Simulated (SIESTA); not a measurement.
CuNiAu under changes of volume

One of the cells (13.801 Å³/atom); the others are scaled copies at fixed shape and fractional positions:

```
Au Cu Ni
1.0
     2.74582    0.00000    0.00000
    -1.37291    2.37795    0.00000
     0.00000    0.00000    6.34098
Au Cu Ni
1 1 1
Direct
  0.33333 0.66667 0.99786
  0.00000 0.00000 0.35092
  0.66667 0.33333 0.65122
```

The cell comes from a database or a generator and needn't be the stable form of this composition.

```yaml
Program: SIESTA 5.4.2
Functional: LDA
Potentials_or_basis: PseudoDojo 0.4 standard (LDA files)
Basis: DZP (energy shift 0.003 Ry; two zetas on semicore shells)
Grid_cutoff: 800 Ry
Energy_shift: 0.003 Ry
k_mesh: 8 × 8 × 3
Occupations: fermi-dirac, width 0.05 eV
Spin: collinear spin, ferromagnetic start
Starting_moments: "[0.0, 0.6, 1.0] μB"
```

| volume (Å³/atom) | energy over the lowest point (meV/atom) | pressure (GPa) | largest force (eV/Å) |
| --- | --- | --- | --- |
| 12.973 | 0.00 | -2.4 | 0.079 |
| 13.249 | 7.67 | -6.3 | 0.072 |
| 13.525 | 21.60 | -9.6 | 0.063 |
| 13.801 | ? | ? | ? |
| 14.077 | 64.87 | -15.1 | 0.073 |
| 14.353 | 92.91 | -17.3 | 0.088 |
| 14.629 | 124.46 | -19.2 | 0.096 |

**Question.** What does the run at 13.801 Å³/atom give?

**Answer.** Energy over the lowest point 40.88 meV/atom; pressure -12.6 GPa; largest force 0.064 eV/Å.

Worked out: A Birch-Murnaghan fit of order 3 (a polynomial in V^(-2/3)) to the other rows has its minimum at 12.81 Å³/atom, just outside them, with B0 = V·E''(V) = 208 GPa and B' = 5.5 at fixed shape and positions, which overstates the stiffness. It gives 40.89 meV/atom at 13.801 Å³/atom, against the run's 40.88, and -dE/dV = -12.6 GPa, against -12.6.

Energies are extrapolated to zero smearing.

Caveats: short orbitals over semicore shells can move pressures by several GPa; the basis of atomic orbitals isn't converged, which shifts pressures, moduli and gaps.

Time and hardware: 7 timed runs behind this (LDA single point; inputs of 3 atoms) needed 2.3 to 2.9 min of wall time each (median 2.8 min), on one thread of Arm Neoverse V1. Launch command of the longest: `siesta < CuNiAu.fdf > CuNiAu.out 2>&1`. The hosts were shared, so the times are rough.
